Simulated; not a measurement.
# CoPdO2: energy landscapes

Aim: for CoPdO2, map the energy as every O atom is pushed off its site and follow an axial (c/a) deformation at fixed volume.

Computed with an electronic-structure code (DFT PBEsol, scalar-relativistic, plane waves, PAW, unless a step's input says otherwise).

2 further runs of the same task are left out: 2 set aside as unsound or not needed.

### 1 The starting structure

It takes space group R-3m (No. 166, trigonal). Conventional cell: a = 2.815 Å, b = 2.815 Å, c = 17.622 Å, α = 90.00°, β = 90.00°, γ = 120.00°. Co (site symmetry -3m) has 6 O at 1.88 Å as nearest neighbours. Pd (site symmetry -3m) is surrounded by 2 O at 1.98 Å. Around O (site symmetry 3m) lie 3 Co at 1.88 Å and 1 Pd at 1.98 Å.

Structure file:

```cif
data_structure
_symmetry_space_group_name_H-M 'R-3m:H'
_symmetry_Int_Tables_number 166
_cell_length_a 2.8149
_cell_length_b 2.8149
_cell_length_c 17.6225
_cell_angle_alpha 90.000
_cell_angle_beta 90.000
_cell_angle_gamma 120.000
_cell_volume 120.93
loop_
_atom_site_label
_atom_site_type_symbol
_atom_site_symmetry_multiplicity
_atom_site_Wyckoff_symbol
_atom_site_fract_x
_atom_site_fract_y
_atom_site_fract_z
_atom_site_occupancy
Co1 Co 3 b 0.66667 0.33333 0.83333 1
Pd1 Pd 3 a 0.00000 0.00000 0.00000 1
O1 O 6 c 0.33333 0.66667 0.77924 1
```

This cell was relaxed beforehand with the same method: volume 10.08 Å³/atom, gap on the mesh none (metal).

### 2 The reference cell

The reference gives a free energy of -13119.8570 eV, pressure 0.01 GPa, largest force 0.003 eV/Å and gap on the mesh none (metal). It was computed beforehand with the settings of the runs below.

### 3 Next: a sublattice displacement scan

Every O atom is moved by x along the Cartesian unit vector (0.000, -0.649, 0.761); the cell and all other atoms stay fixed. Forces below are components along that vector, summed over the moved atoms.

### 4 At x = -0.100 Å

input.yaml reads:

```yaml
crystal:
  lattice:
    - [1.4074670529, 0.8126014819, 5.874162044]
    - [-1.4074670529, 0.8126014819, 5.874162044]
    - [0.0, -1.6252029637, 5.874162044]
  atoms:
    - { symbol: Co, position: [0.5, 0.5, 0.5] }
    - { symbol: Pd, position: [0.0, 0.0, 0.0] }
    - { symbol: O, position: [0.1215621235, 0.1215621235, 0.0816447637] }
    - { symbol: O, position: [0.8964126237, 0.8964126237, 0.8564952639] }
basis:
  ecutwfc: 420
kpoints:
  mp_grid: { grid: [18, 18, 18] }
hamiltonian:
  xc: pbesol
scf:
  occupations: { method: gaussian, width: 0.15 }
output:
  forces: true
  stress: true
  eigenvalues: true
```

On the command line:

```console
dft run input.yaml --threads 1 --pin off --max-ram 2560MiB --backend cpu --events-out ev --progress --plain --runs-dir out
```

The program printed, cut to the lines that bear on the results:

```text
Warning: RAYON_NUM_THREADS=1 ignored (pool sized by the plan → 1); use --threads N
[...]
Pseudopotentials: kind: paw
Pseudopotential: Co, paw, valence charge 17, recommended cutoff 420 eV (normal), Co.paw
Pseudopotential: Pd, paw, valence charge 18, recommended cutoff 420 eV (normal), Pd.paw
Pseudopotential: O, paw, valence charge 6, recommended cutoff 420 eV (normal), O.paw
Functional definition: PBEsol
[...]
Crystal: 4 atoms, lattice volume = 40.310 Å³
Basis set: ecut = 420 eV, 793 PW (Γ), FFT grids on a1−a3, a2−a3, a3, exchange–correlation on 40×40×90 points (8 copies of the dense FFT grid, shifted against one another)
Bands: 29, of which v1, the nominal top of the filled ones, is band 24 counted from 1 (23 counted from 0)
Symmetry: 2 space group operations
Space group: Cm (ITA 8), of the structure as read, at distance tolerance 3.4e-5 Å
k-points: 1550 of 5832 (time reversal used)
[...]
SCF iter   1: F=—  HF=-13119.680921 eV  |F-HF|=—  |Δ(HF+E_count)|=         —  Δρ=1.95e-2  dr2=1.38e-1  ethr=1.77e-3  ⟨swp⟩=5.5  Hψ=175534  notcnv=0
[...]
SCF iter   8: F=-13119.649433 eV  HF=-13119.649433 eV  |F-HF|=6.32e-9  |Δ(HF+E_count)|=   7.72e-8  Δρ=1.13e-5  dr2=2.57e-8  ethr=2.13e-10  ⟨swp⟩=7.2  Hψ=186951  notcnv=0
[...]
SCF converged after 8 iterations
Free energy (F): -13119.649433 eV
[...]
E sigma→0 (E₀):  -13119.645344 eV
Entropy (-TS):   -0.008178 eV (-2.045 meV/atom)
Fermi energy:    15.167413 eV
[...]
--- Forces (eV/Å), atoms counted from 1 ---
  atom   1  Co     0.00000000     1.89037862    -1.89812370
  atom   2  Pd     0.00000000     0.44327949    -1.56360629
  atom   3  O      0.00000000    -1.04227916     1.75070224
  atom   4  O      0.00000000    -1.29136774     1.71097422
[...]
--- Stress (GPa, compression-positive) ---
        1.927094       0.000000       0.000000
        0.000000       1.006338      -0.045998
        0.000000      -0.046001       3.713596
  P = ⅓ Tr σ = 2.2157 GPa (22.157 kbar)
--- Band table (eV; the first three rows and the last of 1550) ---
[...]
```

Run time: 69 s. Hardware: 1 thread of Intel Xeon 6975P-C (Granite Rapids), shared host; peak memory 1.6 GiB.

### 5 At x = 0.075 Å

input.yaml, as its differences from that of step 4:

```diff
@@ -8,4 +8,4 @@
     - { symbol: Pd, position: [0.0, 0.0, 0.0] }
-    - { symbol: O, position: [0.1215621235, 0.1215621235, 0.0816447637] }
-    - { symbol: O, position: [0.8964126237, 0.8964126237, 0.8564952639] }
+    - { symbol: O, position: [0.1058342197, 0.1058342197, 0.1357722396] }
+    - { symbol: O, position: [0.8806847199, 0.8806847199, 0.9106227398] }
 basis:
```

On the command line:

```console
dft run input.yaml --threads 1 --pin off --max-ram 2560MiB --backend cpu --events-out ev --progress --plain --runs-dir out
```

The program printed, cut to the lines that bear on the results:

```text
Warning: RAYON_NUM_THREADS=1 ignored (pool sized by the plan → 1); use --threads N
[...]
[... 5 set-up lines as earlier in the session ...]
[...]
Crystal: 4 atoms, lattice volume = 40.310 Å³
Basis set: ecut = 420 eV, 793 PW (Γ), FFT grids on a1−a3, a2−a3, a3, exchange–correlation on 40×40×90 points (8 copies of the dense FFT grid, shifted against one another)
Bands: 29, of which v1, the nominal top of the filled ones, is band 24 counted from 1 (23 counted from 0)
[... 2 set-up lines as earlier in the session ...]
k-points: 1550 of 5832 (time reversal used)
[...]
SCF iter   1: F=—  HF=-13119.771800 eV  |F-HF|=—  |Δ(HF+E_count)|=         —  Δρ=1.95e-2  dr2=1.37e-1  ethr=1.77e-3  ⟨swp⟩=5.4  Hψ=175403  notcnv=0
[...]
SCF iter   8: F=-13119.740214 eV  HF=-13119.740214 eV  |F-HF|=8.56e-9  |Δ(HF+E_count)|=   1.01e-7  Δρ=1.09e-5  dr2=2.70e-8  ethr=2.13e-10  ⟨swp⟩=7.3  Hψ=185580  notcnv=0
[...]
SCF converged after 8 iterations
Free energy (F): -13119.740214 eV
[...]
E sigma→0 (E₀):  -13119.736250 eV
Entropy (-TS):   -0.007929 eV (-1.982 meV/atom)
Fermi energy:    15.163836 eV
[...]
--- Forces (eV/Å), atoms counted from 1 ---
  atom   1  Co     0.00000000    -1.42177532     1.42649763
  atom   2  Pd     0.00000000    -0.34128526     1.16188299
  atom   3  O      0.00000000     0.95165216    -1.28249613
  atom   4  O      0.00000000     0.81139890    -1.30584814
[...]
--- Stress (GPa, compression-positive) ---
        1.073224       0.000000       0.000000
        0.000000       0.573980      -0.030840
        0.000000      -0.030841       2.107712
  P = ⅓ Tr σ = 1.2516 GPa (12.516 kbar)
--- Band table (eV; the first three rows and the last of 1550) ---
[...]
```

Wall time 72 s (1 thread of Intel Xeon 6975P-C (Granite Rapids), shared host); peak memory 1.6 GiB.

### 6 At x = -0.050 Å

input.yaml, as its differences from that of step 5:

```diff
@@ -8,4 +8,4 @@
     - { symbol: Pd, position: [0.0, 0.0, 0.0] }
-    - { symbol: O, position: [0.1058342197, 0.1058342197, 0.1357722396] }
-    - { symbol: O, position: [0.8806847199, 0.8806847199, 0.9106227398] }
+    - { symbol: O, position: [0.1170684367, 0.1170684367, 0.0971097568] }
+    - { symbol: O, position: [0.8919189369, 0.8919189369, 0.871960257] }
 basis:
```

On the command line:

```console
dft run input.yaml --threads 1 --pin off --max-ram 2560MiB --backend cpu --events-out ev --progress --plain --runs-dir out
```

The program printed, cut to the lines that bear on the results:

```text
Warning: RAYON_NUM_THREADS=1 ignored (pool sized by the plan → 1); use --threads N
[...]
[... 5 set-up lines as earlier in the session ...]
[...]
Crystal: 4 atoms, lattice volume = 40.310 Å³
Basis set: ecut = 420 eV, 793 PW (Γ), FFT grids on a1−a3, a2−a3, a3, exchange–correlation on 40×40×90 points (8 copies of the dense FFT grid, shifted against one another)
Bands: 29, of which v1, the nominal top of the filled ones, is band 24 counted from 1 (23 counted from 0)
[... 2 set-up lines as earlier in the session ...]
k-points: 1550 of 5832 (time reversal used)
[...]
SCF iter   1: F=—  HF=-13119.836762 eV  |F-HF|=—  |Δ(HF+E_count)|=         —  Δρ=1.96e-2  dr2=1.36e-1  ethr=1.77e-3  ⟨swp⟩=5.4  Hψ=175126  notcnv=0
[...]
SCF iter   8: F=-13119.805090 eV  HF=-13119.805090 eV  |F-HF|=1.14e-8  |Δ(HF+E_count)|=   1.27e-7  Δρ=1.08e-5  dr2=2.93e-8  ethr=2.13e-10  ⟨swp⟩=7.4  Hψ=185859  notcnv=0
[...]
SCF converged after 8 iterations
Free energy (F): -13119.805090 eV
[...]
E sigma→0 (E₀):  -13119.801198 eV
Entropy (-TS):   -0.007785 eV (-1.946 meV/atom)
Fermi energy:    15.161493 eV
[...]
--- Forces (eV/Å), atoms counted from 1 ---
  atom   1  Co     0.00000000     0.94948238    -0.95206076
  atom   2  Pd     0.00000000     0.23168931    -0.76937285
  atom   3  O      0.00000000    -0.55939617     0.86729291
  atom   4  O      0.00000000    -0.62176852     0.85411843
[...]
--- Stress (GPa, compression-positive) ---
        0.476787       0.000000       0.000000
        0.000000       0.260930      -0.015317
        0.000000      -0.015318       0.953125
  P = ⅓ Tr σ = 0.5636 GPa (5.636 kbar)
--- Band table (eV; the first three rows and the last of 1550) ---
[...]
```

Wall time 73 s (1 thread of Intel Xeon 6975P-C (Granite Rapids), shared host); peak memory 1.6 GiB.

### 7 All points together

Collected from the runs (energy zero: the undisturbed cell):

| x (Å) | ΔE (meV/cell) | force on the moved atoms (eV/Å) | pressure (GPa) |
| --- | --- | --- | --- |
| -0.100 | 207.6 | 4.148 | 2.2 |
| -0.050 | 51.9 | 2.076 | 0.6 |
| 0.000 | 0.0 | 0.000 | 0.0 |
| 0.075 | 116.8 | -3.114 | 1.3 |

### 8 The reference: the undisturbed cell on the scan's mesh

input.yaml, as its differences from that of step 6:

```diff
@@ -8,4 +8,4 @@
     - { symbol: Pd, position: [0.0, 0.0, 0.0] }
-    - { symbol: O, position: [0.1170684367, 0.1170684367, 0.0971097568] }
-    - { symbol: O, position: [0.8919189369, 0.8919189369, 0.871960257] }
+    - { symbol: O, position: [0.1125747499, 0.1125747499, 0.1125747499] }
+    - { symbol: O, position: [0.8874252501, 0.8874252501, 0.8874252501] }
 basis:
@@ -13,3 +13,3 @@
 kpoints:
-  mp_grid: { grid: [18, 18, 18] }
+  mp_grid: { grid: [24, 24, 24] }
 hamiltonian:
```

On the command line:

```console
dft run input.yaml --threads 1 --pin off --max-ram 2560MiB --backend cpu --events-out ev --progress --plain --runs-dir out
```

The program printed, cut to the lines that bear on the results:

```text
Warning: RAYON_NUM_THREADS=1 ignored (pool sized by the plan → 1); use --threads N
[...]
[... 5 set-up lines as earlier in the session ...]
[...]
Crystal: 4 atoms, lattice volume = 40.310 Å³
Basis set: ecut = 420 eV, 793 PW (Γ), FFT grids on a1−a3, a2−a3, a3, exchange–correlation on 40×40×90 points (8 copies of the dense FFT grid, shifted against one another)
Bands: 29, of which v1, the nominal top of the filled ones, is band 24 counted from 1 (23 counted from 0)
Symmetry: 12 space group operations
Space group: R-3m (ITA 166), of the structure as read, at distance tolerance 3.4e-5 Å
k-points: 1313 of 13824
[...]
SCF iter   1: F=—  HF=-13119.890434 eV  |F-HF|=—  |Δ(HF+E_count)|=         —  Δρ=1.99e-2  dr2=1.43e-1  ethr=1.77e-3  ⟨swp⟩=5.4  Hψ=148678  notcnv=0
[...]
SCF iter   8: F=-13119.858211 eV  HF=-13119.858211 eV  |F-HF|=4.40e-9  |Δ(HF+E_count)|=   1.61e-7  Δρ=1.10e-5  dr2=2.58e-8  ethr=2.13e-10  ⟨swp⟩=7.4  Hψ=161851  notcnv=0
[...]
SCF converged after 8 iterations
Free energy (F): -13119.858211 eV
[...]
E sigma→0 (E₀):  -13119.854425 eV
Entropy (-TS):   -0.007573 eV (-1.893 meV/atom)
Fermi energy:    15.221125 eV
[...]
--- Forces (eV/Å), atoms counted from 1 ---
  atom   1  Co     0.00000000     0.00000000    -0.00000000
  atom   2  Pd     0.00000000     0.00000000     0.00000000
  atom   3  O      0.00000000     0.00000000     0.00488916
  atom   4  O     -0.00000000    -0.00000000    -0.00488916
[...]
--- Stress (GPa, compression-positive) ---
        0.017314       0.000000      -0.000000
        0.000000       0.017314       0.000000
       -0.000000       0.000000       0.130408
  P = ⅓ Tr σ = 0.0550 GPa (0.550 kbar)
--- Band table (eV; the first three rows and the last of 1313) ---
[...]
```

Run time: 37 s. Hardware: 1 thread of Intel Xeon 6975P-C (Granite Rapids), shared host; peak memory 1.3 GiB.

The reference gives a free energy of -13119.8582 eV, pressure 0.06 GPa, largest force 0.005 eV/Å and gap on the mesh none (metal).

### 9 The scan: an axial (c/a) deformation path

At fixed volume and fractional coordinates, lengths along (0.000, 0.000, 1.000) are scaled against those across it; ρ is that ratio over its starting value.

### 10 Point ρ = 0.850

input.yaml, as its differences from that of step 8:

```diff
@@ -2,5 +2,5 @@
   lattice:
-    - [1.4074670529, 0.8126014819, 5.874162044]
-    - [-1.4074670529, 0.8126014819, 5.874162044]
-    - [0.0, -1.6252029637, 5.874162044]
+    - [1.4858167915, 0.8578367246, 5.2709861277]
+    - [-1.4858167915, 0.8578367246, 5.2709861277]
+    - [0.0, -1.7156734491, 5.2709861277]
   atoms:
```

On the command line:

```console
dft run input.yaml --threads 1 --pin off --max-ram 2560MiB --backend cpu --events-out ev --progress --plain --runs-dir out
```

The program printed, cut to the lines that bear on the results:

```text
Warning: RAYON_NUM_THREADS=1 ignored (pool sized by the plan → 1); use --threads N
[...]
[... 5 set-up lines as earlier in the session ...]
[...]
Crystal: 4 atoms, lattice volume = 40.310 Å³
Basis set: ecut = 420 eV, 785 PW (Γ), FFT grids on a1−a3, a2−a3, a3, exchange–correlation on 40×40×80 points (8 copies of the dense FFT grid, shifted against one another)
Bands: 29, of which v1, the nominal top of the filled ones, is band 24 counted from 1 (23 counted from 0)
[... 2 set-up lines as earlier in the session ...]
k-points: 1313 of 13824
[...]
SCF iter   1: F=—  HF=-13118.858151 eV  |F-HF|=—  |Δ(HF+E_count)|=         —  Δρ=3.17e-2  dr2=5.13e-1  ethr=1.77e-3  ⟨swp⟩=5.3  Hψ=150271  notcnv=0
[...]
SCF iter   9: F=-13118.804110 eV  HF=-13118.804110 eV  |F-HF|=1.47e-8  |Δ(HF+E_count)|=  7.66e-10  Δρ=9.32e-6  dr2=2.33e-8  ethr=2.13e-10  ⟨swp⟩=7.0  Hψ=148916  notcnv=0
[...]
SCF converged after 9 iterations
Free energy (F): -13118.804110 eV
[...]
E sigma→0 (E₀):  -13118.800548 eV
Entropy (-TS):   -0.007124 eV (-1.781 meV/atom)
Fermi energy:    15.507685 eV
[...]
--- Forces (eV/Å), atoms counted from 1 ---
  atom   1  Co     0.00000000    -0.00000000     0.00000000
  atom   2  Pd     0.00000000     0.00000000    -0.00000000
  atom   3  O      0.00000000     0.00000000     4.07587815
  atom   4  O     -0.00000000    -0.00000000    -4.07587815
[...]
--- Stress (GPa, compression-positive) ---
      -10.354532       0.000000      -0.000000
        0.000000     -10.354532       0.000000
        0.000000       0.000000      74.999396
  P = ⅓ Tr σ = 18.0968 GPa (180.968 kbar)
--- Band table (eV; the first three rows and the last of 1313) ---
[...]
```

Run time: 36 s. Hardware: 1 thread of Intel Xeon 6975P-C (Granite Rapids), shared host; peak memory 1.3 GiB.

### 11 At ρ = 1.200

input.yaml, as its differences from that of step 10:

```diff
@@ -2,5 +2,5 @@
   lattice:
-    - [1.4858167915, 0.8578367246, 5.2709861277]
-    - [-1.4858167915, 0.8578367246, 5.2709861277]
-    - [0.0, -1.7156734491, 5.2709861277]
+    - [1.3244772062, 0.7646872716, 6.6333577475]
+    - [-1.3244772062, 0.7646872716, 6.6333577475]
+    - [0.0, -1.5293745431, 6.6333577475]
   atoms:
```

On the command line:

```console
dft run input.yaml --threads 1 --pin off --max-ram 2560MiB --backend cpu --events-out ev --progress --plain --runs-dir out
```

The program printed, cut to the lines that bear on the results:

```text
[...]
SCF converged after 8 iterations
Free energy (F): -13119.038788 eV
[...]
E sigma→0 (E₀):  -13119.025393 eV
Entropy (-TS):   -0.026790 eV (-6.697 meV/atom)
Fermi energy:    14.870350 eV
[...]
--- Forces (eV/Å), atoms counted from 1 ---
  atom   1  Co    -0.00000000     0.00000000    -0.00000000
  atom   2  Pd     0.00000000     0.00000000     0.00000000
  atom   3  O      0.00000000    -0.00000000    -0.10204190
  atom   4  O     -0.00000000     0.00000000     0.10204190
[...]
--- Stress (GPa, compression-positive) ---
       17.332099       0.000000       0.000000
        0.000000      17.332099      -0.000000
        0.000000      -0.000000     -29.779166
  P = ⅓ Tr σ = 1.6283 GPa (16.283 kbar)
--- Band table (eV; the first three rows and the last of 1313) ---
[...]
```

Run time: 36 s. Hardware: 1 thread of Intel Xeon 6975P-C (Granite Rapids), shared host; peak memory 1.3 GiB.

### 12 Point ρ = 0.920

input.yaml, as its differences from that of step 11:

```diff
@@ -2,5 +2,5 @@
   lattice:
-    - [1.3244772062, 0.7646872716, 6.6333577475]
-    - [-1.3244772062, 0.7646872716, 6.6333577475]
-    - [0.0, -1.5293745431, 6.6333577475]
+    - [1.447134714, 0.8355036167, 5.5565403743]
+    - [-1.447134714, 0.8355036167, 5.5565403743]
+    - [0.0, -1.6710072334, 5.5565403743]
   atoms:
```

On the command line:

```console
dft run input.yaml --threads 1 --pin off --max-ram 2560MiB --backend cpu --events-out ev --progress --plain --runs-dir out
```

The program printed, cut to the lines that bear on the results:

```text
Warning: RAYON_NUM_THREADS=1 ignored (pool sized by the plan → 1); use --threads N
[...]
[... 5 set-up lines as earlier in the session ...]
[...]
Crystal: 4 atoms, lattice volume = 40.310 Å³
Basis set: ecut = 420 eV, 793 PW (Γ), FFT grids on a1−a3, a2−a3, a3, exchange–correlation on 40×40×80 points (8 copies of the dense FFT grid, shifted against one another)
Bands: 29, of which v1, the nominal top of the filled ones, is band 24 counted from 1 (23 counted from 0)
[... 2 set-up lines as earlier in the session ...]
k-points: 1313 of 13824
[...]
SCF iter   1: F=—  HF=-13119.644722 eV  |F-HF|=—  |Δ(HF+E_count)|=         —  Δρ=2.25e-2  dr2=2.11e-1  ethr=1.77e-3  ⟨swp⟩=5.3  Hψ=148204  notcnv=0
[...]
SCF iter   7: F=-13119.607177 eV  HF=-13119.607177 eV  |F-HF|=5.54e-9  |Δ(HF+E_count)|=   6.98e-9  Δρ=5.65e-6  dr2=6.74e-9  ethr=2.13e-10  ⟨swp⟩=7.6  Hψ=145458  notcnv=0
[...]
SCF converged after 7 iterations
Free energy (F): -13119.607177 eV
[...]
E sigma→0 (E₀):  -13119.603373 eV
Entropy (-TS):   -0.007609 eV (-1.902 meV/atom)
Fermi energy:    15.380859 eV
[...]
--- Forces (eV/Å), atoms counted from 1 ---
  atom   1  Co    -0.00000000     0.00000000    -0.00000000
  atom   2  Pd    -0.00000000     0.00000000     0.00000000
  atom   3  O      0.00000000     0.00000000     1.45524597
  atom   4  O      0.00000000    -0.00000000    -1.45524597
[...]
--- Stress (GPa, compression-positive) ---
       -6.190486       0.000000       0.000000
        0.000000      -6.190486       0.000000
        0.000000       0.000000      31.554561
  P = ⅓ Tr σ = 6.3912 GPa (63.912 kbar)
--- Band table (eV; the first three rows and the last of 1313) ---
[...]
```

Wall time 34 s (1 thread of Intel Xeon 6975P-C (Granite Rapids), shared host); peak memory 1.3 GiB.

### 13 Point ρ = 1.100

input.yaml, as its differences from that of step 12:

```diff
@@ -2,5 +2,5 @@
   lattice:
-    - [1.447134714, 0.8355036167, 5.5565403743]
-    - [-1.447134714, 0.8355036167, 5.5565403743]
-    - [0.0, -1.6710072334, 5.5565403743]
+    - [1.3634545816, 0.7871908697, 6.2595202132]
+    - [-1.3634545816, 0.7871908697, 6.2595202132]
+    - [0.0, -1.5743817394, 6.2595202132]
   atoms:
```

On the command line:

```console
dft run input.yaml --threads 1 --pin off --max-ram 2560MiB --backend cpu --events-out ev --progress --plain --runs-dir out
```

The program printed, cut to the lines that bear on the results:

```text
Warning: RAYON_NUM_THREADS=1 ignored (pool sized by the plan → 1); use --threads N
[...]
[... 5 set-up lines as earlier in the session ...]
[...]
Crystal: 4 atoms, lattice volume = 40.310 Å³
Basis set: ecut = 420 eV, 795 PW (Γ), FFT grids on a1−a3, a2−a3, a3, exchange–correlation on 40×40×90 points (8 copies of the dense FFT grid, shifted against one another)
Bands: 29, of which v1, the nominal top of the filled ones, is band 24 counted from 1 (23 counted from 0)
[... 2 set-up lines as earlier in the session ...]
k-points: 1313 of 13824
[...]
SCF iter   1: F=—  HF=-13119.638859 eV  |F-HF|=—  |Δ(HF+E_count)|=         —  Δρ=2.19e-2  dr2=1.96e-1  ethr=1.77e-3  ⟨swp⟩=5.4  Hψ=149032  notcnv=0
[...]
SCF iter   8: F=-13119.604506 eV  HF=-13119.604506 eV  |F-HF|=1.90e-9  |Δ(HF+E_count)|=   2.24e-7  Δρ=1.13e-5  dr2=2.47e-8  ethr=2.13e-10  ⟨swp⟩=7.7  Hψ=162273  notcnv=0
[...]
SCF converged after 8 iterations
Free energy (F): -13119.604506 eV
[...]
E sigma→0 (E₀):  -13119.597440 eV
Entropy (-TS):   -0.014133 eV (-3.533 meV/atom)
Fermi energy:    15.029394 eV
[...]
--- Forces (eV/Å), atoms counted from 1 ---
  atom   1  Co    -0.00000000     0.00000000    -0.00000000
  atom   2  Pd     0.00000000     0.00000000     0.00000000
  atom   3  O      0.00000000    -0.00000000    -0.44669891
  atom   4  O     -0.00000000     0.00000000     0.44669891
[...]
--- Stress (GPa, compression-positive) ---
        8.612554       0.000000       0.000000
        0.000000       8.612554       0.000000
        0.000000       0.000000     -20.927584
  P = ⅓ Tr σ = -1.2342 GPa (-12.342 kbar)
--- Band table (eV; the first three rows and the last of 1313) ---
[...]
```

It took 36 s on 1 thread of Intel Xeon 6975P-C (Granite Rapids), shared host; peak memory 1.3 GiB.

### 14 The scan collected

Collected from the runs (energy zero: the undisturbed cell):

```
    ρ  ΔE (meV/atom)  pressure (GPa)  space group
0.850          263.5            18.1         R-3m
0.920           62.8             6.4         R-3m
1.000            0.0             0.1         R-3m
1.100           63.4            -1.2         R-3m
1.200          204.9             1.6         R-3m
```

### 15 Summary of results

```
                                                                                       quantity                                       value
force constant along x, from the points at -0.050, 0 and 0.075 Å (sublattice displacement scan)  41.52 eV/Å² for the 2 moved atoms together
                                                   highest point (axial (c/a) deformation path)                 263.5 meV/atom at ρ = 0.850
```

Sublattice displacement scan: the restoring force grows by 41.52 eV/Å per Å near the site for the 2 atoms together, 20.76 on average. The undisturbed cell stays the lowest of the sampled points. Axial (c/a) deformation path: the undisturbed cell stays the lowest of the sampled points. No further minimum shows among the sampled points. Spin polarisation is off in the runs that give these values; a magnetic solution could lie lower.
